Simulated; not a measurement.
## AlGaN2: Bi on a N site

Level of theory: DFT PBE, scalar-relativistic, plane waves, PAW. Run with 420 eV cutoff, 2×2×2 k-mesh, shifted by half a step, Gaussian smearing of 0.01 eV, collinear spin in charge +1, -1 alone.

Host crystal, relaxed:

```
Al Ga N
1.0
     3.17222    0.00000    0.00000
    -1.58611    2.74722    0.00000
     0.00000    0.00000    5.14278
Al Ga N
1 1 2
Direct
  0.00000 0.00000 0.99930
  0.66667 0.33333 0.49727
  0.66667 0.33333 0.11166
  0.00000 0.00000 0.62817
```

Supercell of 36 atoms, rows in host cell vectors: 2 1 1; -1 1 1; -1 -2 1. Atoms relax at the host's cell from a start displaced at random by 0.05 Å near the defect, so other minima may exist. The cell is small, so energies carry finite-size errors of tenths of an eV. The host's Kohn–Sham gap is 2.69 eV. Atoms are taken from and returned to the elements' standard states. Charged cells are corrected for image charges with the computed static dielectric tensor (mean 9.7) and aligned with the host's potential at far atoms (alignment terms reach 1.03 eV; the program doubts the alignment in some charges, where it is up to 0.82 eV). No band-filling term is added, and the Fermi level counts from the host's valence band top.

Spin-orbit coupling is left out, which matters for the bands and energies of heavy elements.

Defect: Bi on a N site at (0.667, 0.333, 0.112) of the host cell.

Task: What is the formation energy of the neutral defect?

Result: 9.48 eV.

Task: Does the neutral defect carry a moment, and how do its surroundings relax?

Result: The neutral run had no spin polarisation, so a moment wasn't tested. The nearest neighbours before are 3 Al at 1.92 Å, 1 Ga at 1.98 Å; after relaxation the atoms near the site are 3 Al at 2.39 Å, 1 Ga at 2.40 Å; the largest move is 0.49 Å.

Task: Charges +1, 0, -1 were computed. Which is stable where in the gap?

Result: Among the charges computed the stable one is +1 at the valence band top, changing to 0 at 1.14 eV. In charge -1 the extra carrier would gain by moving to a band edge of the host, so it isn't bound in the gap. In charge +1 the cell has partly filled bands: a level of the defect may be part filled, the carrier may sit in the host's bands, or levels may cross between the k points, so transitions that involve it are doubtful. Other sites of the defect weren't tried. Levels between neighbouring charges: (+1/0) 1.14 eV, (0/-1) 3.67 eV.

Timing: 8 of the runs behind this took 1.9 s to 9.7 min of wall time each (median 25 s), on 1 to 4 threads of Arm Neoverse V1 or Intel Xeon at 2.5 GHz (Skylake/Cascade Lake), where recorded. Of these: PBE single point, 8.2 s on 4 threads; PBE relaxation (3 runs), 1.8 to 9.7 min each on 4 threads. Launch command of the longest: `dft run input.yaml --threads 4 --pin off --max-ram 10240MiB --backend cpu --events-out ev --progress --plain --runs-dir out`. Each time covers all that its run computed. Some machines were shared with other jobs. The program was a development build.
